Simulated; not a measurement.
A relaxation computed with an electronic-structure code, from input to last step.

```yaml
crystal:
  lattice:
    - [0.0, 6.6192623122, -6.6192623122]
    - [6.6192623122, 6.6192623122, 0.0]
    - [6.6192623122, 0.0, -6.6192623122]
  atoms:
    - { symbol: Cd, position: [0.5, 0.0, 0.5] }
    - { symbol: Cd, position: [0.5, 0.5, 0.5] }
    - { symbol: Cd, position: [-0.0070293147, 0.0044362192, 0.5114216332], spin: 0.2 }
    - { symbol: Cd, position: [0.0, 0.5, 0.5] }
    - { symbol: Cd, position: [0.5029690475, -0.0110023264, 0.001343217], spin: 0.2 }
    - { symbol: Cd, position: [0.5, 0.5, 0.0] }
    - { symbol: Cd, position: [0.0134365364, -0.013511632, -0.0105392525], spin: 0.2 }
    - { symbol: Cd, position: [0.0019533052, 0.5009056478, -0.0057699001], spin: 0.2 }
    - { symbol: "N", position: [0.1303346959, 0.1247522049, 0.1314993888], spin: 0.2 }
    - { symbol: Te, position: [0.125, 0.625, 0.125] }
    - { symbol: Te, position: [0.625, 0.125, 0.125] }
    - { symbol: Te, position: [0.625, 0.625, 0.125] }
    - { symbol: Te, position: [0.125, 0.125, 0.625] }
    - { symbol: Te, position: [0.125, 0.625, 0.625] }
    - { symbol: Te, position: [0.625, 0.125, 0.625] }
    - { symbol: Te, position: [0.625, 0.625, 0.625] }
  host:
    lattice:
      - [0.0, 3.3096311561, 3.3096311561]
      - [3.3096311561, 0.0, 3.3096311561]
      - [3.3096311561, 3.3096311561, 0.0]
    atoms:
      - { symbol: Cd, position: [0.0, 0.0, 0.0] }
      - { symbol: Te, position: [0.75, 0.75, 0.75] }
basis:
  ecutwfc: 420
  xc_grid: 2
kpoints:
  mp_grid: { grid: [3, 3, 3], shift: [0.0, 0.0, 0.0] }
hamiltonian:
  xc: pbe
scf:
  occupations: { method: gaussian, width: 0.01 }
output:
  forces: true
  stress: false
  eigenvalues: true
  populations: true
  charged_corrections:
    defect_position: [0.125, 0.125, 0.125]
    epsilon: [[12.6022, 0.0, 0.0], [0.0, 12.6022, 0.0], [0.0, 0.0, 12.6022]]
  write_density: true
  write_potential: true
  elf: true
  volumetric_format: npy
magnetization:
  spin_polarized: true
relax:
  adjacent_minimum: "off"
  f_tol: 0.025
  max_steps: 45
```

```bash
dft run input.yaml --threads 4 --pin off --max-ram 8192MiB --backend cpu --events-out ev --progress --plain --runs-dir out
```

These are results of an electronic-structure code, DFT PBE, scalar-relativistic, plane waves, PAW, not measurements.

The cell holds a point defect: N on a Te site (c), neutral.

Of 11 frames 10 are shown, positions in Å and forces in eV/Å; the SCF threshold varies from step to step. The mark taken_back stands on steps that the optimiser undid.

```xyz
16
Lattice="0.0000 6.6193 -6.6193 6.6193 6.6193 0.0000 6.6193 0.0000 -6.6193" Properties=species:S:1:pos:R:3:forces:R:3 pbc="T T T" step=1 free_energy_over_end_meV_per_atom=115.01
Cd    3.3096    3.3096   -6.6193   -0.0817    0.0746   -0.0203
Cd    6.6193    6.6193   -6.6193    0.0053   -0.0013    0.0052
Cd    3.4146   -0.0172   -3.3387   -0.8978    0.4859    0.6074
Cd    6.6193    3.3096   -3.3096    0.1068    0.0143    0.0071
Cd   -0.0639    3.2565   -3.3382    0.7926   -0.3948    0.6938
Cd    3.3096    6.6193   -3.3096   -0.0403    0.0150   -0.0553
Cd   -0.1592   -0.0005   -0.0192    0.7376    0.1802   -0.0448
Cd    3.2774    3.3286    0.0253   -0.5134   -0.7763   -0.6524
N     1.6962    1.6885   -1.7331    0.3078    0.3593   -0.2237
Te    4.9644    4.9644   -1.6548   -0.1694   -0.1848   -0.2514
Te    1.6548    4.9644   -4.9644   -0.1440    0.0814   -0.0853
Te    4.9644    8.2741   -4.9644   -0.1815   -0.1962   -0.1874
Te    4.9644    1.6548   -4.9644    0.0320    0.3386   -0.0293
Te    8.2741    4.9644   -4.9644   -0.0700    0.1221    0.1101
Te    4.9644    4.9644   -8.2741    0.1149   -0.1134    0.1237
Te    8.2741    8.2741   -8.2741    0.0009   -0.0046    0.0026
16
Lattice="0.0000 6.6193 -6.6193 6.6193 6.6193 0.0000 6.6193 0.0000 -6.6193" Properties=species:S:1:pos:R:3:forces:R:3 pbc="T T T" step=2 free_energy_over_end_meV_per_atom=70.62
Cd    3.2931    3.3248   -6.6225    0.0176    0.0753   -0.0243
Cd    6.6214    6.6179   -6.6193   -0.0386   -0.0576    0.0398
Cd    3.2790    0.0748   -3.2330   -0.6163    0.4623    0.5390
Cd    6.6391    3.3131   -3.3083    0.0492    0.0611   -0.0339
Cd    0.0553    3.1747   -3.2341    0.5687   -0.4712    0.5580
Cd    3.2988    6.6193   -3.3207    0.0351    0.0017   -0.0494
Cd   -0.0566    0.0357   -0.0455    0.1536   -0.0564    0.0344
Cd    3.1821    3.2046   -0.0802   -0.5395   -0.5597   -0.5653
N     1.7516    1.7504   -1.7711    0.4005    0.4276   -0.3433
Te    4.9459    4.9436   -1.6745   -0.0328    0.0188    0.0142
Te    1.6330    4.9686   -4.9673   -0.0832    0.0305   -0.0495
Te    4.9498    8.2612   -4.9808   -0.0225    0.0706   -0.0089
Te    4.9632    1.6874   -4.9633   -0.0028    0.0026   -0.0304
Te    8.2769    4.9728   -4.9598    0.1000    0.0154   -0.0008
Te    4.9761    4.9532   -8.2689    0.0067   -0.0106   -0.0863
Te    8.2752    8.2722   -8.2731    0.0042   -0.0104    0.0067
16
Lattice="0.0000 6.6193 -6.6193 6.6193 6.6193 0.0000 6.6193 0.0000 -6.6193" Properties=species:S:1:pos:R:3:forces:R:3 pbc="T T T" step=3 free_energy_over_end_meV_per_atom=33.53
Cd    3.3004    3.3383   -6.6311    0.0520    0.0563   -0.0462
Cd    6.6102    6.6075   -6.6088   -0.0568   -0.0563    0.0575
Cd    3.1497    0.1718   -3.1241   -0.3572    0.4224    0.3454
Cd    6.6474    3.3257   -3.3174    0.0409    0.0610   -0.0487
Cd    0.1751    3.0829   -3.1205    0.4168   -0.3072    0.3241
Cd    3.3069    6.6255   -3.3340    0.0505    0.0356   -0.0563
Cd   -0.0350    0.0115   -0.0217   -0.2015   -0.2157    0.1877
Cd    3.0751    3.0909   -0.1961   -0.3092   -0.2991   -0.4112
N     1.8528    1.8546   -1.8627    0.2465    0.2188   -0.2735
Te    4.9243    4.9286   -1.6778    0.0367    0.0711    0.0612
Te    1.6252    4.9583   -4.9611   -0.0131    0.0096   -0.0164
Te    4.9469    8.2903   -4.9860    0.0150    0.0907    0.0337
Te    4.9484    1.6896   -4.9516    0.0157   -0.0615   -0.0429
Te    8.3037    4.9755   -4.9626    0.0899   -0.0255   -0.0244
Te    4.9801    4.9536   -8.2957   -0.0257    0.0093   -0.0943
Te    8.2724    8.2697   -8.2713   -0.0008   -0.0096    0.0043
16
Lattice="0.0000 6.6193 -6.6193 6.6193 6.6193 0.0000 6.6193 0.0000 -6.6193" Properties=species:S:1:pos:R:3:forces:R:3 pbc="T T T" step=4 free_energy_over_end_meV_per_atom=16.22
Cd    3.3179    3.3545   -6.6544    0.0632    0.0410   -0.0784
Cd    6.5928    6.5917   -6.5930   -0.0646   -0.0664    0.0593
Cd    3.0345    0.2983   -3.0262    0.0514    0.0257   -0.0596
Cd    6.6653    3.3438   -3.3342    0.0578    0.0476   -0.0549
Cd    0.3024    3.0014   -3.0252    0.0041    0.0533   -0.0663
Cd    3.3240    6.6465   -3.3515    0.0425    0.0723   -0.0512
Cd   -0.1016   -0.0770    0.0703   -0.2913   -0.2053    0.1922
Cd    2.9984    3.0036   -0.3151    0.0440    0.0389   -0.0542
N     1.9233    1.9087   -1.9516   -0.0240    0.0066    0.1191
Te    4.9091    4.9190   -1.6923    0.0422    0.0511    0.0867
Te    1.6411    4.9414   -4.9470    0.0029   -0.0170    0.0208
Te    4.9552    8.3328   -4.9868    0.0175    0.0519    0.0096
Te    4.9285    1.7013   -4.9361    0.0218   -0.0880   -0.0326
Te    8.3458    4.9798   -4.9692    0.0395   -0.0252   -0.0390
Te    4.9802    4.9632   -8.3418   -0.0077    0.0132   -0.0485
Te    8.2668    8.2652   -8.2683    0.0004    0.0004   -0.0032
16
Lattice="0.0000 6.6193 -6.6193 6.6193 6.6193 0.0000 6.6193 0.0000 -6.6193" Properties=species:S:1:pos:R:3:forces:R:3 pbc="T T T" step=5 free_energy_over_end_meV_per_atom=10.13
Cd    3.3365    3.3630   -6.6893    0.0349    0.0139   -0.1050
Cd    6.5848    6.5838   -6.5906   -0.0425   -0.0485    0.0360
Cd    3.0231    0.3199   -3.0289    0.1028   -0.0580   -0.0973
Cd    6.6877    3.3551   -3.3524    0.0900    0.0174   -0.0259
Cd    0.3196    3.0093   -3.0293   -0.0753    0.1055   -0.1005
Cd    3.3407    6.6768   -3.3649    0.0148    0.1001   -0.0182
Cd   -0.2148   -0.1936    0.1870   -0.2782   -0.2217    0.2172
Cd    3.0107    3.0101   -0.3275    0.0884    0.0921    0.0423
N     1.9202    1.9168   -1.9383    0.0535    0.0559   -0.0062
Te    4.9014    4.9092   -1.7097    0.0134    0.0201    0.0650
Te    1.6723    4.9225   -4.9324   -0.0108   -0.0179    0.0262
Te    4.9739    8.3551   -4.9972   -0.0028    0.0214    0.0203
Te    4.9117    1.7128   -4.9244    0.0039   -0.0661   -0.0058
Te    8.3642    4.9902   -4.9845    0.0087   -0.0273   -0.0127
Te    4.9876    4.9792   -8.3689   -0.0171   -0.0015   -0.0143
Te    8.2640    8.2642   -8.2711    0.0165    0.0149   -0.0213
16
Lattice="0.0000 6.6193 -6.6193 6.6193 6.6193 0.0000 6.6193 0.0000 -6.6193" Properties=species:S:1:pos:R:3:forces:R:3 pbc="T T T" step=7 free_energy_over_end_meV_per_atom=0.83
Cd    3.3465    3.3560   -6.7612   -0.0054   -0.0094   -0.0197
Cd    6.5399    6.5419   -6.5520   -0.0062   -0.0060    0.0047
Cd    3.0524    0.3406   -3.0724    0.0317    0.0351   -0.0216
Cd    6.7485    3.3544   -3.3577    0.0188   -0.0085    0.0057
Cd    0.3377    3.0588   -3.0697    0.0254    0.0323   -0.0235
Cd    3.3437    6.7482   -3.3646   -0.0083    0.0206    0.0088
Cd   -0.4397   -0.4234    0.4173   -0.0735   -0.0768    0.0756
Cd    3.0587    3.0547   -0.3489    0.0264    0.0324   -0.0260
N     1.9665    1.9715   -1.9783    0.0456    0.0322   -0.0585
Te    4.9005    4.9079   -1.7417   -0.0043   -0.0030    0.0485
Te    1.7208    4.9096   -4.9217   -0.0454   -0.0056    0.0084
Te    4.9856    8.3890   -5.0018    0.0030   -0.0026    0.0050
Te    4.9039    1.7380   -4.9172   -0.0108   -0.0535    0.0096
Te    8.3887    4.9923   -4.9992   -0.0039   -0.0015   -0.0008
Te    4.9894    4.9913   -8.4010   -0.0042    0.0025   -0.0024
Te    8.2405    8.2435   -8.2522    0.0121    0.0126   -0.0146
16
Lattice="0.0000 6.6193 -6.6193 6.6193 6.6193 0.0000 6.6193 0.0000 -6.6193" Properties=species:S:1:pos:R:3:forces:R:3 pbc="T T T" step=8 free_energy_over_end_meV_per_atom=0.02
Cd    3.3416    3.3453   -6.7763    0.0053    0.0085   -0.0056
Cd    6.5215    6.5267   -6.5369   -0.0016   -0.0007    0.0052
Cd    3.0740    0.3646   -3.0926   -0.0167    0.0081    0.0166
Cd    6.7608    3.3460   -3.3541    0.0068    0.0096   -0.0071
Cd    0.3606    3.0846   -3.0888    0.0082   -0.0194    0.0163
Cd    3.3382    6.7656   -3.3560    0.0089    0.0066   -0.0088
Cd   -0.5180   -0.5094    0.5005    0.0113    0.0087   -0.0112
Cd    3.0790    3.0786   -0.3727   -0.0188   -0.0170   -0.0075
N     1.9982    2.0030   -2.0118   -0.0014    0.0016    0.0004
Te    4.9035    4.9104   -1.7434    0.0090    0.0087    0.0126
Te    1.7272    4.9109   -4.9221   -0.0117    0.0073   -0.0068
Te    4.9851    8.3967   -4.9991   -0.0002   -0.0033    0.0006
Te    4.9052    1.7350   -4.9196    0.0066   -0.0146   -0.0064
Te    8.3917    4.9910   -4.9988   -0.0027   -0.0018   -0.0013
Te    4.9855    4.9905   -8.4070   -0.0007   -0.0002    0.0014
Te    8.2294    8.2348   -8.2438   -0.0024   -0.0021    0.0017
16
Lattice="0.0000 6.6193 -6.6193 6.6193 6.6193 0.0000 6.6193 0.0000 -6.6193" Properties=species:S:1:pos:R:3:forces:R:3 pbc="T T T" step=9 free_energy_over_end_meV_per_atom=0.02
Cd    3.3416    3.3453   -6.7763    0.0053    0.0085   -0.0056
Cd    6.5215    6.5267   -6.5369   -0.0016   -0.0007    0.0052
Cd    3.0740    0.3646   -3.0926   -0.0167    0.0081    0.0166
Cd    6.7608    3.3460   -3.3541    0.0068    0.0096   -0.0070
Cd    0.3606    3.0846   -3.0888    0.0082   -0.0194    0.0163
Cd    3.3382    6.7656   -3.3560    0.0088    0.0066   -0.0088
Cd   -0.5180   -0.5094    0.5005    0.0113    0.0088   -0.0112
Cd    3.0790    3.0786   -0.3727   -0.0188   -0.0170   -0.0075
N     1.9982    2.0030   -2.0118   -0.0014    0.0016    0.0003
Te    4.9035    4.9104   -1.7434    0.0090    0.0087    0.0126
Te    1.7272    4.9109   -4.9221   -0.0117    0.0073   -0.0068
Te    4.9851    8.3967   -4.9991   -0.0002   -0.0033    0.0006
Te    4.9052    1.7350   -4.9196    0.0067   -0.0146   -0.0065
Te    8.3917    4.9910   -4.9988   -0.0027   -0.0018   -0.0013
Te    4.9855    4.9905   -8.4070   -0.0007   -0.0002    0.0014
Te    8.2294    8.2348   -8.2438   -0.0024   -0.0021    0.0017
16
Lattice="0.0000 6.6193 -6.6193 6.6193 6.6193 0.0000 6.6193 0.0000 -6.6193" Properties=species:S:1:pos:R:3:forces:R:3 pbc="T T T" step=10 free_energy_over_end_meV_per_atom=4.72 taken_back
Cd    3.3743    3.3678   -6.7904   -0.0264   -0.0350   -0.0579
Cd    6.5421    6.5456   -6.5661    0.0047   -0.0098   -0.0145
Cd    2.9939    0.4257   -3.0314    0.3276   -0.4186   -0.3208
Cd    6.7542    3.3703   -3.3923    0.0552   -0.0384    0.0287
Cd    0.4119    3.0380   -3.0344   -0.3802    0.2936   -0.2729
Cd    3.3761    6.7693   -3.3863   -0.0443    0.0541    0.0407
Cd   -0.5553   -0.5666    0.5565    0.0187    0.0247   -0.0289
Cd    3.0389    3.0333   -0.4064    0.2440    0.2509    0.3256
N     1.9602    1.9806   -1.9653   -0.0848   -0.0348    0.1539
Te    4.8905    4.8913   -1.7457    0.0140    0.0207    0.0762
Te    1.7458    4.8844   -4.9046   -0.0808    0.0278   -0.0090
Te    5.0190    8.4212   -5.0206   -0.0519   -0.0418    0.0364
Te    4.8753    1.7250   -4.9026    0.0239   -0.0541   -0.0089
Te    8.4139    5.0181   -5.0161   -0.0586   -0.0384    0.0333
Te    4.9990    5.0184   -8.4461   -0.0207   -0.0416    0.0735
Te    8.2441    8.2521   -8.2707    0.0596    0.0408   -0.0553
16
Lattice="0.0000 6.6193 -6.6193 6.6193 6.6193 0.0000 6.6193 0.0000 -6.6193" Properties=species:S:1:pos:R:3:forces:R:3 pbc="T T T" step=11 free_energy_over_end_meV_per_atom=0.00
Cd    3.3441    3.3487   -6.7748   -0.0014   -0.0027    0.0039
Cd    6.5249    6.5303   -6.5396    0.0009    0.0010   -0.0018
Cd    3.0668    0.3619   -3.0866    0.0072   -0.0004   -0.0045
Cd    6.7598    3.3497   -3.3572   -0.0052   -0.0024    0.0019
Cd    0.3574    3.0777   -3.0831   -0.0009    0.0046   -0.0041
Cd    3.3421    6.7646   -3.3592   -0.0019   -0.0037    0.0032
Cd   -0.5045   -0.4976    0.4886   -0.0045   -0.0025    0.0031
Cd    3.0726    3.0724   -0.3702    0.0025    0.0050   -0.0032
N     1.9916    1.9970   -2.0062    0.0041    0.0055   -0.0010
Te    4.9048    4.9115   -1.7379   -0.0090   -0.0097   -0.0165
Te    1.7225    4.9115   -4.9218    0.0177   -0.0105    0.0093
Te    4.9859    8.3961   -5.0006    0.0013    0.0006    0.0000
Te    4.9056    1.7290   -4.9198   -0.0091    0.0173    0.0085
Te    8.3910    4.9919   -5.0005    0.0001   -0.0009   -0.0010
Te    4.9865    4.9919   -8.4062   -0.0006   -0.0003    0.0003
Te    8.2325    8.2378   -8.2473   -0.0012   -0.0010    0.0021
```

Time: 21 min on 4 threads of Intel(R) Xeon(R) 6975P-C (Granite Rapids), on a shared host, peak memory 3.4 GiB.

Spin-orbit coupling is left out, which matters for the bands of heavy elements.